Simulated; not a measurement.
# Migration of Na in ZrS$_{2}$

All numbers below come from DFT PBE, scalar-relativistic, plane waves, PAW. Settings: 420 eV cutoff, 2×2×2 k-mesh, shifted by half a step, Gaussian smearing of 0.02 eV, no spin polarisation.

In a supercell of 24 host sites with charge +1, interstitial Na hops to an equivalent place, moving 3.69 Å between the relaxed ends. Climbing-image nudged elastic band at fixed cell with images 0 (start) to 4 (end), the path measured over all atoms, converged to 0.05 eV/Å; the order of the saddle wasn't checked, and the small cell leaves errors of about a tenth of an eV.

Start:

```xyz
25
Lattice="0.0000 -6.3830 6.7579 0.0000 -6.3830 -6.7579 7.3704 6.3830 0.0000" Properties=species:S:1:pos:R:3 pbc="T T T"
Zr    1.8646   -9.5746   -0.0013
Zr    7.3704   -0.0055    0.2487
Zr    3.6852   -6.3830   -0.0002
Zr    1.8452   -3.1917   -0.0004
Zr    0.0000    0.0047   -0.2505
Zr    5.5056   -3.1916   -0.0012
Zr    3.6852    0.0000    0.0002
Zr    5.5251    3.1912   -0.0003
S     3.6775   -2.1223   -1.4459
S     1.8999   -5.2867    5.2440
S     5.5819    1.0309   -1.3864
S     3.6930   -2.1225    5.3118
S     1.7882   -5.3521   -1.3865
S    -0.0001   -2.1918   -1.5127
S     5.4705   -5.2867   -1.5140
S     0.0000   -8.4587   -1.3798
S     1.8995   -7.4800    1.5125
S     7.3704    2.1907    1.5118
S     3.6781   -4.2604    1.4452
S     1.7875   -1.0310    1.3857
S     0.0000  -10.6901    1.3772
S     5.4709   -1.0970    1.5126
S     3.6922   -4.2602   -5.3126
S     5.5826   -1.0310   -5.3722
Na   -0.0004   -6.3814   -3.3797
```

Atom 25 jumps to (3.685, -6.381, -3.380) Å.

Give the energy along the band and the structure at its top.

```tsv
image	path (Å)	E − E(0) (eV)	Na x (Å)	Na y (Å)	Na z (Å)	force on Na (eV/Å)
0	0.00	0.000	0.000	-6.381	-3.380	0.00
1	1.17	0.296	0.870	-5.788	-3.507	0.31
2	2.34	0.316	1.874	-5.253	-3.721	0.03
3	3.47	0.285	2.845	-5.798	-3.501	0.32
4	4.61	0.000	3.685	-6.381	-3.380	0.00
```

Barrier 0.32 eV. Image 2:
```xyz
25
Lattice="0.0000 -6.3830 6.7579 0.0000 -6.3830 -6.7579 7.3704 6.3830 0.0000" Properties=species:S:1:pos:R:3 pbc="T T T"
Zr    1.8416   -9.5927   -0.1480
Zr    7.3373   -0.0654    0.2367
Zr    3.7176   -6.4474    0.2324
Zr    1.8399   -3.2382    0.1666
Zr   -0.0195   -0.0488   -0.1642
Zr    5.5126   -3.2296   -0.0185
Zr    3.7009   -0.0494   -0.1837
Zr    5.5422    3.1538   -0.0503
S     3.6283   -2.2461   -1.4531
S     1.8372   -5.3502    5.1846
S     5.6258    0.9980   -1.4405
S     3.7144   -2.0871    5.3255
S     1.8375   -5.4026   -1.1854
S     0.0623   -2.2362   -1.4585
S     5.4304   -5.3771   -1.4282
S    -0.0390   -8.4762   -1.4206
S     1.8423   -7.6001    1.5355
S     7.3199    2.1208    1.5488
S     3.7242   -4.2681    1.5579
S     1.8439   -1.0297    1.3957
S     0.0064  -10.6936    1.3530
S     5.4082   -1.1218    1.4639
S     3.6895   -4.3071   -5.4237
S     5.6379   -1.1332   -5.2989
Na    1.8738   -5.2528   -3.7208
```

Cost: 1 run of about 58 core-minutes, on Intel Xeon Platinum 8259CL (Skylake/Cascade Lake) (shared hosts).